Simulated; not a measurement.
**Stress against strain in WSe2**

```
CELL_PARAMETERS angstrom
3.29000 0.00000 0.00000
-1.64500 2.84922 0.00000
0.00000 0.00000 12.97000
ATOMIC_POSITIONS crystal
W 0.33333 0.66667 0.25000
W 0.66667 0.33333 0.75000
Se 0.33333 0.66667 0.62100
Se 0.66667 0.33333 0.12100
Se 0.33333 0.66667 0.87900
Se 0.66667 0.33333 0.37900
```

Atom numbers follow the list: W1, W2, Se3, Se4, Se5, Se6.

The cell is COD entry 9009146, as deposited and not checked against the literature; nothing was relaxed.

No spin–orbit coupling, which matters for the heavy atoms here.

The calculation used DFT, PBEsol, all-electron LAPW, scalar-relativistic.

Numerical set-up: a Γ-centred 11×11×3 k mesh, Fermi–Dirac smearing of 0.08 eV, basis error target 0.5 meV/atom, no spin polarisation.

The strain is applied along the Cartesian axes of the cell as listed (the other components stay zero). Fractional coordinates are held (clamped ions).

σ is the change of stress from the unstrained cell, whose pressure is -1.20 GPa (positive in compression); in σ tension is positive, so slopes are stress–strain coefficients at that pressure.

Only quantities that a quadratic follows smoothly over the whole series are listed; rougher ones are left out.

```tsv
εzz	σzz (GPa)	σxx (GPa)
-0.0300	-8.84	-3.19
-0.0200	-5.75	-2.05
-0.0100	-2.80	-0.99
0.0000	0.00	0.00
0.0200	5.20	1.77
0.0300	7.61	2.56
```

**Question.** Fit the series and read off the stiffness at zero strain.

**Answer.** Least-squares fits y = p0 + p1 x + p2 x² to the rows give σzz (GPa): p1 = 274, p2 = -690; σxx (GPa): p1 = 95.7, p2 = -350. So C33 = 274 GPa and C13 = 96 GPa, for these axes.

**Question.** One run, at εzz = 0.0100, is withheld. Predict its row.

**Answer.** The fits give 2.67, 0.92; the run gave 2.67, 0.92.

Time and hardware: 7 timed runs behind this (inputs of 6 atoms) took 79 to 91 s of wall time each (median 81 s), on 2 threads of Intel Xeon 6975P-C (Granite Rapids) or Intel Xeon Platinum 8488C (Sapphire Rapids). Launch command: `dft run input.yaml --threads 2 --pin off --max-ram 8192MiB --backend cpu --events-out ev --progress --plain --runs-dir out`. The hosts were shared, so the times are rough. The program was a development build.
